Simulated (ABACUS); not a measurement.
NbAgO3: equation of state with PBEsol

NbAgO3:

```xyz
5
Lattice="4.0240 0.0000 0.0000 0.0000 4.0240 0.0000 0.0000 0.0000 4.0240" Properties=species:S:1:pos:R:3 pbc="T T T"
Ag    2.0120    2.0120    2.0120
Nb    0.0000    0.0000    0.0000
O     0.0000    0.0000    2.0120
O     0.0000    2.0120    0.0000
O     2.0120    0.0000    0.0000
```

The cell comes from a database or a generator and needn't be the stable form of this composition.

* Program: ABACUS 3.10.1
* Task: equation of state
* Functional: PBEsol
* Potentials or basis: PseudoDojo NC SR 0.4.1 PBEsol standard
* Cutoff: 1143 eV
* Density cutoff: 4572 eV
* Basis: plane waves
* k mesh: 7 × 7 × 7
* Occupations: fermi-dirac, width 0.05 eV
* Spin: no spin polarisation

| Item | Value |
| --- | --- |
| Equilibrium volume | 12.31 Å³/atom |
| Bulk modulus | 209 GPa |
| Pressure derivative of the bulk modulus | 4.6 |

Energy against volume, from the lowest point:
| volume (Å³/atom) | energy (meV/atom) |
| --- | --- |
| 12.250 | 0.00 |
| 12.510 | 1.85 |
| 12.771 | 10.30 |
| 13.032 | 24.60 |
| 13.292 | 44.12 |
| 13.553 | 68.26 |
| 13.814 | 96.51 |

All runs of the series together: 2.4 min on 4 threads of Intel(R) Xeon(R) Platinum 8259CL CPU @ 2.50GHz (Skylake/Cascade Lake), with other jobs on the host.
